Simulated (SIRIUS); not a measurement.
# YS (Fm-3m) in SIRIUS: reference runs, part 2 of 4

SIRIUS 7.12.0. The steps go on from the part before.

## Step 3: Equation of state, PBE, 19.41 Å³/atom (volume scaled by 0.94)

The input, sirius.json:

```json
{
  "control": {
    "processing_unit": "cpu",
    "std_evp_solver_name": "lapack",
    "gen_evp_solver_name": "lapack",
    "verbosity": 2,
    "print_forces": false,
    "ortho_rf": true,
    "use_second_variation": true,
    "rmt_max": 3.0,
    "num_bands_to_print": 24,
    "save_wf": true
  },
  "parameters": {
    "electronic_structure_method": "full_potential_lapwlo",
    "xc_functionals": ["XC_GGA_X_PBE", "XC_GGA_C_PBE"],
    "core_relativity": "dirac",
    "valence_relativity": "iora",
    "num_fv_states": 26,
    "smearing": "fermi_dirac",
    "smearing_width": 0.0018374661,
    "pw_cutoff": 20,
    "gk_cutoff": 3.46,
    "lmax_apw": 10,
    "lmax_rho": 8,
    "lmax_pot": 8,
    "num_mag_dims": 0,
    "auto_rmt": 0,
    "ngridk": [8, 8, 8],
    "shiftk": [0, 0, 0],
    "num_dft_iter": 80,
    "energy_tol": 1e-07,
    "density_tol": 1e-05,
    "use_symmetry": true
  },
  "settings": {"tol_ne": 1e-10},
  "iterative_solver": {"type": "exact"},
  "mixer": {"type": "anderson", "beta": 0.5, "max_history": 8},
  "unit_cell": {
    "lattice_vectors": [[0.0, 5.0789062186, 5.0789062186], [5.0789062186, 0.0, 5.0789062186], [5.0789062186, 5.0789062186, 0.0]],
    "atom_types": ["S", "Y"],
    "atom_files": {"S": "S.json", "Y": "Y.json"},
    "atoms": {"S": [[0.0, 0.0, 0.0]], "Y": [[0.5, 0.5, 0.5]]}
  }
}
```

The input, S.json:

```json
{
  "name": "sulphur",
  "symbol": "S",
  "number": 16,
  "mass": 32.065,
  "rmin": 1e-06,
  "rmt": 2.29,
  "nrmt": 800,
  "rinf": 13.52,
  "core": "1s2s",
  "valence": [
    {"basis": [{"enu": 0.16, "dme": 0, "n": 0, "auto": 0}, {"enu": 0.16, "dme": 1, "n": 0, "auto": 0}]},
    {"l": 0, "n": 1, "basis": [{"enu": 0.1234, "dme": 0, "n": 0, "auto": 0}]},
    {"l": 1, "n": 2, "basis": [{"enu": 0.26, "dme": 0, "n": 0, "auto": 0}]},
    {"l": 2, "n": 3, "basis": [{"enu": 0.26, "dme": 0, "n": 0, "auto": 0}]},
    {"l": 3, "n": 4, "basis": [{"enu": 0.26, "dme": 0, "n": 0, "auto": 0}]}
  ],
  "lo": [
    {
      "l": 0,
      "basis": [{"enu": 0.1234, "dme": 0, "n": 0, "auto": 0}, {"enu": 0.1234, "dme": 1, "n": 0, "auto": 0}]
    },
    {
      "l": 0,
      "basis": [{"enu": 0.1234, "dme": 1, "n": 0, "auto": 0}, {"enu": 0.1234, "dme": 2, "n": 0, "auto": 0}]
    },
    {
      "l": 0,
      "basis": [{"enu": 0.1234, "dme": 0, "n": 0, "auto": 0}, {"enu": 2.4117, "dme": 0, "n": 0, "auto": 0}]
    },
    {"l": 1, "basis": [{"enu": 0.26, "dme": 0, "n": 0, "auto": 0}, {"enu": 0.26, "dme": 1, "n": 0, "auto": 0}]},
    {
      "l": 1,
      "basis": [{"enu": -5.2282, "dme": 0, "n": 2, "auto": 1}, {"enu": -5.2282, "dme": 1, "n": 2, "auto": 1}]
    },
    {
      "l": 1,
      "basis": [{"enu": -5.2282, "dme": 1, "n": 2, "auto": 1}, {"enu": 0.26, "dme": 0, "n": 0, "auto": 0}]
    },
    {"l": 1, "basis": [{"enu": 0.26, "dme": 0, "n": 0, "auto": 0}, {"enu": 3.7687, "dme": 0, "n": 0, "auto": 0}]},
    {"l": 2, "basis": [{"enu": 0.26, "dme": 0, "n": 0, "auto": 0}, {"enu": 0.26, "dme": 1, "n": 0, "auto": 0}]},
    {"l": 2, "basis": [{"enu": 0.26, "dme": 1, "n": 0, "auto": 0}, {"enu": 0.26, "dme": 2, "n": 0, "auto": 0}]},
    {"l": 2, "basis": [{"enu": 0.26, "dme": 0, "n": 0, "auto": 0}, {"enu": 3.2348, "dme": 0, "n": 0, "auto": 0}]},
    {"l": 3, "basis": [{"enu": 0.26, "dme": 0, "n": 0, "auto": 0}, {"enu": 0.26, "dme": 1, "n": 0, "auto": 0}]}
  ],
  "free_atom": [... radial grid and density of the free atom, the start of the SCF ...]
}
```

The input, Y.json:

```json
{
  "name": "yttrium",
  "symbol": "Y",
  "number": 39,
  "mass": 88.90585,
  "rmin": 1e-06,
  "rmt": 2.54,
  "nrmt": 800,
  "rinf": 18.73,
  "core": "1s2s2p3s3p",
  "valence": [
    {"basis": [{"enu": 0.16, "dme": 0, "n": 0, "auto": 0}, {"enu": 0.16, "dme": 1, "n": 0, "auto": 0}]},
    {"l": 0, "n": 1, "basis": [{"enu": 0.26, "dme": 0, "n": 0, "auto": 0}]},
    {"l": 1, "n": 2, "basis": [{"enu": 0.26, "dme": 0, "n": 0, "auto": 0}]},
    {"l": 2, "n": 3, "basis": [{"enu": 0.26, "dme": 0, "n": 0, "auto": 0}]},
    {"l": 3, "n": 4, "basis": [{"enu": 0.26, "dme": 0, "n": 0, "auto": 0}]}
  ],
  "lo": [
    {"l": 0, "basis": [{"enu": 0.26, "dme": 0, "n": 0, "auto": 0}, {"enu": 0.26, "dme": 1, "n": 0, "auto": 0}]},
    {
      "l": 0,
      "basis": [{"enu": -1.4025, "dme": 0, "n": 4, "auto": 1}, {"enu": -1.4025, "dme": 1, "n": 4, "auto": 1}]
    },
    {
      "l": 0,
      "basis": [{"enu": -1.4025, "dme": 1, "n": 4, "auto": 1}, {"enu": 0.26, "dme": 0, "n": 0, "auto": 0}]
    },
    {"l": 0, "basis": [{"enu": 0.26, "dme": 0, "n": 0, "auto": 0}, {"enu": 2.74, "dme": 0, "n": 0, "auto": 0}]},
    {"l": 1, "basis": [{"enu": 0.26, "dme": 0, "n": 0, "auto": 0}, {"enu": 0.26, "dme": 1, "n": 0, "auto": 0}]},
    {
      "l": 1,
      "basis": [{"enu": -0.6689, "dme": 0, "n": 4, "auto": 1}, {"enu": -0.6689, "dme": 1, "n": 4, "auto": 1}]
    },
    {
      "l": 1,
      "basis": [{"enu": -0.6689, "dme": 1, "n": 4, "auto": 1}, {"enu": 0.26, "dme": 0, "n": 0, "auto": 0}]
    },
    {"l": 1, "basis": [{"enu": 0.26, "dme": 0, "n": 0, "auto": 0}, {"enu": 3.112, "dme": 0, "n": 0, "auto": 0}]},
    {"l": 2, "basis": [{"enu": 0.26, "dme": 0, "n": 0, "auto": 0}, {"enu": 0.26, "dme": 1, "n": 0, "auto": 0}]},
    {
      "l": 2,
      "basis": [{"enu": -5.2086, "dme": 0, "n": 3, "auto": 1}, {"enu": -5.2086, "dme": 1, "n": 3, "auto": 1}]
    },
    {
      "l": 2,
      "basis": [{"enu": -5.2086, "dme": 1, "n": 3, "auto": 1}, {"enu": 0.26, "dme": 0, "n": 0, "auto": 0}]
    },
    {"l": 2, "basis": [{"enu": 0.26, "dme": 0, "n": 0, "auto": 0}, {"enu": 3.484, "dme": 0, "n": 0, "auto": 0}]},
    {"l": 3, "basis": [{"enu": 0.26, "dme": 0, "n": 0, "auto": 0}, {"enu": 0.26, "dme": 1, "n": 0, "auto": 0}]},
    {"l": 3, "basis": [{"enu": 0.26, "dme": 0, "n": 0, "auto": 0}, {"enu": 2.957, "dme": 0, "n": 0, "auto": 0}]}
  ],
  "free_atom": [... radial grid and density of the free atom, the start of the SCF ...]
}
```

The input, sirius_start.json:

```json
{
  "control": {
    "processing_unit": "cpu",
    "std_evp_solver_name": "lapack",
    "gen_evp_solver_name": "lapack",
    "verbosity": 1,
    "print_forces": false,
    "ortho_rf": true,
    "use_second_variation": true,
    "rmt_max": 3.0,
    "num_bands_to_print": 24,
    "save_wf": false
  },
  "parameters": {
    "electronic_structure_method": "full_potential_lapwlo",
    "xc_functionals": ["XC_LDA_X", "XC_LDA_C_PW"],
    "core_relativity": "dirac",
    "valence_relativity": "iora",
    "num_fv_states": 26,
    "smearing": "fermi_dirac",
    "smearing_width": 0.0055123983,
    "pw_cutoff": 20,
    "gk_cutoff": 2.77,
    "lmax_apw": 10,
    "lmax_rho": 8,
    "lmax_pot": 8,
    "num_mag_dims": 0,
    "auto_rmt": 0,
    "ngridk": [3, 3, 3],
    "shiftk": [0, 0, 0],
    "num_dft_iter": 30,
    "energy_tol": 0.01,
    "density_tol": 0.05,
    "use_symmetry": true
  },
  "settings": {"tol_ne": 1e-10},
  "iterative_solver": {"type": "exact"},
  "mixer": {"type": "anderson", "beta": 0.5, "max_history": 8},
  "unit_cell": {
    "lattice_vectors": [[0.0, 5.0789062186, 5.0789062186], [5.0789062186, 0.0, 5.0789062186], [5.0789062186, 5.0789062186, 0.0]],
    "atom_types": ["S", "Y"],
    "atom_files": {"S": "S.json", "Y": "Y.json"},
    "atoms": {"S": [[0.0, 0.0, 0.0]], "Y": [[0.5, 0.5, 0.5]]}
  }
}
```

Potentials or basis: all-electron FP-LAPW, apw+lo standard.

The run is started by

```sh
$ OMP_NUM_THREADS=1 sirius.scf --input=sirius_start.json --output=start.json
$ OMP_NUM_THREADS=1 sirius.scf --input=sirius.json --output=output.json --task=1
```

Log:

```text
[info] SIRIUS version : 7.12.0
[info] number of MPI ranks           : 1
[info] MPI grid                      : 1 1
[info] maximum number of OMP threads : 1
[fft] FFT context for density and potential
[fft] =====================================
[fft]   plane wave cutoff                     : 20
[fft]   grid size                             : 48 48 48   total : 110592
[fft]   grid limits                           : -23 24   -23 24   -23 24
[fft]   number of G-vectors within the cutoff : 35557
[fft]   number of G-shells                    : 952
[fft] FFT context for coarse grid
[fft] =====================================
[fft]   plane wave cutoff                     : 6.92
[fft]   grid size                             : 18 18 18   total : 5832
[fft]   grid limits                           : -8 9   -8 9   -8 9
[fft]   number of G-vectors within the cutoff : 1459
[fft]   number of G-shells                    : 59
[unit cell] lattice vectors
[unit cell]   a1 :       0.0000000000      5.0789062186      5.0789062186
[unit cell]   a2 :       5.0789062186      0.0000000000      5.0789062186
[unit cell]   a3 :       5.0789062186      5.0789062186      0.0000000000
[unit cell] reciprocal lattice vectors
[unit cell]   b1 :      -0.6185569330      0.6185569330      0.6185569330
[... 382 lines left out ...]
[generate_core_charge_density]   n,l,k : 2 1 1  energy :         -76.97183369
[generate_core_charge_density]   n,l,k : 2 1 2  energy :         -74.15079543
[generate_core_charge_density]   n,l,k : 3 0 1  energy :         -13.02146066
[generate_core_charge_density]   n,l,k : 3 1 1  energy :         -10.29920625
[generate_core_charge_density]   n,l,k : 3 1 2  energy :          -9.85822470
[find] Total energy                   :   -3785.05387636 (Ha),   -7570.10775272 (Ry)
[... 20 lines left out ...]
[find] valence_eval_sum               :     -85.93726629
[find] core_eval_sum                  :   -2133.58730508
[find] kinetic energy                 :    3893.64934799
[find] enuc                           :   -4574.74371852
[find] <rho|V^{XC}>                   :    -176.29607459
[find] <rho|E^{XC}>                   :    -135.52061025
[find] <mag|B^{XC}>                   :       0.00000000
[find] <rho|V^{H}>                    :   -5936.87784462
[find] smearing (-TS)                 :      -0.00033880
[find] SCF correction                 :       0.00002668
[find] Total energy                   :   -3785.05387642 (Ha),   -7570.10775283 (Ry)
[find] Free energy (E-TS)             :   -3785.05421521 (Ha),   -7570.10843042 (Ry)
[find] band gap (eV)                  :       0.00000000
[find] Efermi                         :       0.35680414
[find] iteration : 6, RMS (target) : 5.5879e-06 (1.0000e-05) , energy difference (target) : 1.2597e-08 (1.0000e-07)
[find] converged after 7 SCF iterations!
[find] Charges and magnetic moments
[find] --------------------------------------------------------------------------------
[find] atom      charge    core leakage
[find] --------------------------------------------------------------------------------
[find]    0   15.007232    3.070771e-06
[find]    1   36.862086    1.224815e-07
[find] total core leakage    : 3.19325225e-06
[find] interstitial charge   : 3.130678
[find] total charge          : 54.999996
[find] Energy
[find] --------------------------------------------------------------------------------
[find] valence_eval_sum               :     -85.93726629
[find] core_eval_sum                  :   -2133.58730508
[find] kinetic energy                 :    3893.64934799
[find] enuc                           :   -4574.74371852
[find] <rho|V^{XC}>                   :    -176.29607459
[find] <rho|E^{XC}>                   :    -135.52061025
[find] <mag|B^{XC}>                   :       0.00000000
[find] <rho|V^{H}>                    :   -5936.87784462
[find] smearing (-TS)                 :      -0.00033880
[find] SCF correction                 :       0.00002668
[find] Total energy                   :   -3785.05387642 (Ha),   -7570.10775283 (Ry)
[find] Free energy (E-TS)             :   -3785.05421521 (Ha),   -7570.10843042 (Ry)
[find] band gap (eV)                  :       0.00000000
[find] Efermi                         :       0.35680414
```

Wall time 41 s (1 thread of Arm Neoverse V1, shared host); peak memory 0.41 GiB.

Results:

```
Free energy                                       : -102996.5722 eV
Band gap on the k mesh                            : none (metal or under the smearing width)
All electrons inside the program's atomic spheres : Y 36.86; S 15.01 (radii S 2.29, Y 2.54 bohr)
```

## Step 4: Equation of state, PBE, 19.83 Å³/atom (volume scaled by 0.96)

sirius.json, as its differences from that of step 3:

```diff
@@ -39,3 +39,3 @@
   "unit_cell": {
-    "lattice_vectors": [[0.0, 5.0789062186, 5.0789062186], [5.0789062186, 0.0, 5.0789062186], [5.0789062186, 5.0789062186, 0.0]],
+    "lattice_vectors": [[0.0, 5.1146743422, 5.1146743422], [5.1146743422, 0.0, 5.1146743422], [5.1146743422, 5.1146743422, 0.0]],
     "atom_types": ["S", "Y"],
```

The input, S.json:

```json
{
  "name": "sulphur",
  "symbol": "S",
  "number": 16,
  "mass": 32.065,
  "rmin": 1e-06,
  "rmt": 2.29,
  "nrmt": 800,
  "rinf": 13.52,
  "core": "1s2s",
  "valence": [
    {"basis": [{"enu": 0.15, "dme": 0, "n": 0, "auto": 0}, {"enu": 0.15, "dme": 1, "n": 0, "auto": 0}]},
    {"l": 0, "n": 1, "basis": [{"enu": 0.1134, "dme": 0, "n": 0, "auto": 0}]},
    {"l": 1, "n": 2, "basis": [{"enu": 0.25, "dme": 0, "n": 0, "auto": 0}]},
    {"l": 2, "n": 3, "basis": [{"enu": 0.25, "dme": 0, "n": 0, "auto": 0}]},
    {"l": 3, "n": 4, "basis": [{"enu": 0.25, "dme": 0, "n": 0, "auto": 0}]}
  ],
  "lo": [
    {
      "l": 0,
      "basis": [{"enu": 0.1134, "dme": 0, "n": 0, "auto": 0}, {"enu": 0.1134, "dme": 1, "n": 0, "auto": 0}]
    },
    {
      "l": 0,
      "basis": [{"enu": 0.1134, "dme": 1, "n": 0, "auto": 0}, {"enu": 0.1134, "dme": 2, "n": 0, "auto": 0}]
    },
    {
      "l": 0,
      "basis": [{"enu": 0.1134, "dme": 0, "n": 0, "auto": 0}, {"enu": 2.4017, "dme": 0, "n": 0, "auto": 0}]
    },
    {"l": 1, "basis": [{"enu": 0.25, "dme": 0, "n": 0, "auto": 0}, {"enu": 0.25, "dme": 1, "n": 0, "auto": 0}]},
    {
      "l": 1,
      "basis": [{"enu": -5.2382, "dme": 0, "n": 2, "auto": 1}, {"enu": -5.2382, "dme": 1, "n": 2, "auto": 1}]
    },
    {
      "l": 1,
      "basis": [{"enu": -5.2382, "dme": 1, "n": 2, "auto": 1}, {"enu": 0.25, "dme": 0, "n": 0, "auto": 0}]
    },
    {"l": 1, "basis": [{"enu": 0.25, "dme": 0, "n": 0, "auto": 0}, {"enu": 3.7587, "dme": 0, "n": 0, "auto": 0}]},
    {"l": 2, "basis": [{"enu": 0.25, "dme": 0, "n": 0, "auto": 0}, {"enu": 0.25, "dme": 1, "n": 0, "auto": 0}]},
    {"l": 2, "basis": [{"enu": 0.25, "dme": 1, "n": 0, "auto": 0}, {"enu": 0.25, "dme": 2, "n": 0, "auto": 0}]},
    {"l": 2, "basis": [{"enu": 0.25, "dme": 0, "n": 0, "auto": 0}, {"enu": 3.2248, "dme": 0, "n": 0, "auto": 0}]},
    {"l": 3, "basis": [{"enu": 0.25, "dme": 0, "n": 0, "auto": 0}, {"enu": 0.25, "dme": 1, "n": 0, "auto": 0}]}
  ],
  "free_atom": [... radial grid and density of the free atom, the start of the SCF ...]
}
```

The input, Y.json:

```json
{
  "name": "yttrium",
  "symbol": "Y",
  "number": 39,
  "mass": 88.90585,
  "rmin": 1e-06,
  "rmt": 2.54,
  "nrmt": 800,
  "rinf": 18.73,
  "core": "1s2s2p3s3p",
  "valence": [
    {"basis": [{"enu": 0.15, "dme": 0, "n": 0, "auto": 0}, {"enu": 0.15, "dme": 1, "n": 0, "auto": 0}]},
    {"l": 0, "n": 1, "basis": [{"enu": 0.25, "dme": 0, "n": 0, "auto": 0}]},
    {"l": 1, "n": 2, "basis": [{"enu": 0.25, "dme": 0, "n": 0, "auto": 0}]},
    {"l": 2, "n": 3, "basis": [{"enu": 0.25, "dme": 0, "n": 0, "auto": 0}]},
    {"l": 3, "n": 4, "basis": [{"enu": 0.25, "dme": 0, "n": 0, "auto": 0}]}
  ],
  "lo": [
    {"l": 0, "basis": [{"enu": 0.25, "dme": 0, "n": 0, "auto": 0}, {"enu": 0.25, "dme": 1, "n": 0, "auto": 0}]},
    {
      "l": 0,
      "basis": [{"enu": -1.4125, "dme": 0, "n": 4, "auto": 1}, {"enu": -1.4125, "dme": 1, "n": 4, "auto": 1}]
    },
    {
      "l": 0,
      "basis": [{"enu": -1.4125, "dme": 1, "n": 4, "auto": 1}, {"enu": 0.25, "dme": 0, "n": 0, "auto": 0}]
    },
    {"l": 0, "basis": [{"enu": 0.25, "dme": 0, "n": 0, "auto": 0}, {"enu": 2.73, "dme": 0, "n": 0, "auto": 0}]},
    {"l": 1, "basis": [{"enu": 0.25, "dme": 0, "n": 0, "auto": 0}, {"enu": 0.25, "dme": 1, "n": 0, "auto": 0}]},
    {
      "l": 1,
      "basis": [{"enu": -0.6789, "dme": 0, "n": 4, "auto": 1}, {"enu": -0.6789, "dme": 1, "n": 4, "auto": 1}]
    },
    {
      "l": 1,
      "basis": [{"enu": -0.6789, "dme": 1, "n": 4, "auto": 1}, {"enu": 0.25, "dme": 0, "n": 0, "auto": 0}]
    },
    {"l": 1, "basis": [{"enu": 0.25, "dme": 0, "n": 0, "auto": 0}, {"enu": 3.102, "dme": 0, "n": 0, "auto": 0}]},
    {"l": 2, "basis": [{"enu": 0.25, "dme": 0, "n": 0, "auto": 0}, {"enu": 0.25, "dme": 1, "n": 0, "auto": 0}]},
    {
      "l": 2,
      "basis": [{"enu": -5.2186, "dme": 0, "n": 3, "auto": 1}, {"enu": -5.2186, "dme": 1, "n": 3, "auto": 1}]
    },
    {
      "l": 2,
      "basis": [{"enu": -5.2186, "dme": 1, "n": 3, "auto": 1}, {"enu": 0.25, "dme": 0, "n": 0, "auto": 0}]
    },
    {"l": 2, "basis": [{"enu": 0.25, "dme": 0, "n": 0, "auto": 0}, {"enu": 3.474, "dme": 0, "n": 0, "auto": 0}]},
    {"l": 3, "basis": [{"enu": 0.25, "dme": 0, "n": 0, "auto": 0}, {"enu": 0.25, "dme": 1, "n": 0, "auto": 0}]},
    {"l": 3, "basis": [{"enu": 0.25, "dme": 0, "n": 0, "auto": 0}, {"enu": 2.947, "dme": 0, "n": 0, "auto": 0}]}
  ],
  "free_atom": [... radial grid and density of the free atom, the start of the SCF ...]
}
```

sirius_start.json, as its differences from that of step 3:

```diff
@@ -39,3 +39,3 @@
   "unit_cell": {
-    "lattice_vectors": [[0.0, 5.0789062186, 5.0789062186], [5.0789062186, 0.0, 5.0789062186], [5.0789062186, 5.0789062186, 0.0]],
+    "lattice_vectors": [[0.0, 5.1146743422, 5.1146743422], [5.1146743422, 0.0, 5.1146743422], [5.1146743422, 5.1146743422, 0.0]],
     "atom_types": ["S", "Y"],
```

The run is started by

```sh
$ OMP_NUM_THREADS=1 sirius.scf --input=sirius_start.json --output=start.json
$ OMP_NUM_THREADS=1 sirius.scf --input=sirius.json --output=output.json --task=1
```

Run time: 42 s. Hardware: 1 thread of Arm Neoverse V1, shared host; peak memory 0.42 GiB.

Results (log left out):

* Free energy: -102996.6151 eV
* Band gap on the k mesh: none (metal or under the smearing width)
* All electrons inside the program's atomic spheres: Y 36.83; S 14.99 (radii S 2.29, Y 2.54 bohr)

## Step 5: Equation of state, PBE, 20.24 Å³/atom (volume scaled by 0.98)

sirius.json, as its differences from that of step 4:

```diff
@@ -39,3 +39,3 @@
   "unit_cell": {
-    "lattice_vectors": [[0.0, 5.1146743422, 5.1146743422], [5.1146743422, 0.0, 5.1146743422], [5.1146743422, 5.1146743422, 0.0]],
+    "lattice_vectors": [[0.0, 5.1499490731, 5.1499490731], [5.1499490731, 0.0, 5.1499490731], [5.1499490731, 5.1499490731, 0.0]],
     "atom_types": ["S", "Y"],
```

S.json is that of step 4.

Y.json is that of step 4.

sirius_start.json, as its differences from that of step 4:

```diff
@@ -39,3 +39,3 @@
   "unit_cell": {
-    "lattice_vectors": [[0.0, 5.1146743422, 5.1146743422], [5.1146743422, 0.0, 5.1146743422], [5.1146743422, 5.1146743422, 0.0]],
+    "lattice_vectors": [[0.0, 5.1499490731, 5.1499490731], [5.1499490731, 0.0, 5.1499490731], [5.1499490731, 5.1499490731, 0.0]],
     "atom_types": ["S", "Y"],
```

The run is started by

```sh
$ OMP_NUM_THREADS=1 sirius.scf --input=sirius_start.json --output=start.json
$ OMP_NUM_THREADS=1 sirius.scf --input=sirius.json --output=output.json --task=1
```

It took 42 s on 1 thread of Arm Neoverse V1, shared host; peak memory 0.42 GiB.

The run converged. Its results:

```
Free energy                                       : -102996.6448 eV
Band gap on the k mesh                            : none (metal or under the smearing width)
All electrons inside the program's atomic spheres : Y 36.81; S 14.97 (radii S 2.29, Y 2.54 bohr)
```

(Part 2 of 4 ends here.)
